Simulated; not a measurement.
# LDA, PBE, PBEsol and r²SCAN on CdAg

```
Cd Ag
1.0
     3.33000    0.00000    0.00000
     0.00000    3.33000    0.00000
     0.00000    0.00000    3.33000
Cd Ag
1 1
Direct
  0.50000 0.50000 0.50000
  0.00000 0.00000 0.00000
```

Atoms are numbered in the order listed.

The cell is COD entry 9008796, as deposited and not checked against the literature; nothing was relaxed.

One fixed cell is solved with several functionals by LAPW (all electrons), scalar-relativistically. A positive pressure means that the functional wants a larger cell.

Numerical set-up: a Γ-centred 12×12×12 k mesh, Fermi–Dirac smearing of 0.05 eV, basis error target 0.25 meV/atom, no spin polarisation.

```csv
setting,P (GPa),"lowest level at Γ above −25 eV, from the valence-band top or, without a gap, the Fermi level (eV)"
PBE,4.41,-9.42
LDA,-5.66,-9.33
PBEsol,-1.69,-9.33
r²SCAN,1.33,-9.94
```

Cost: 4 timed runs behind this (inputs of 2 atoms) took 38 to 49 s of wall time each, on one thread of Arm Neoverse V1 (where recorded). Some hosts were shared with other jobs. The program was a development build.
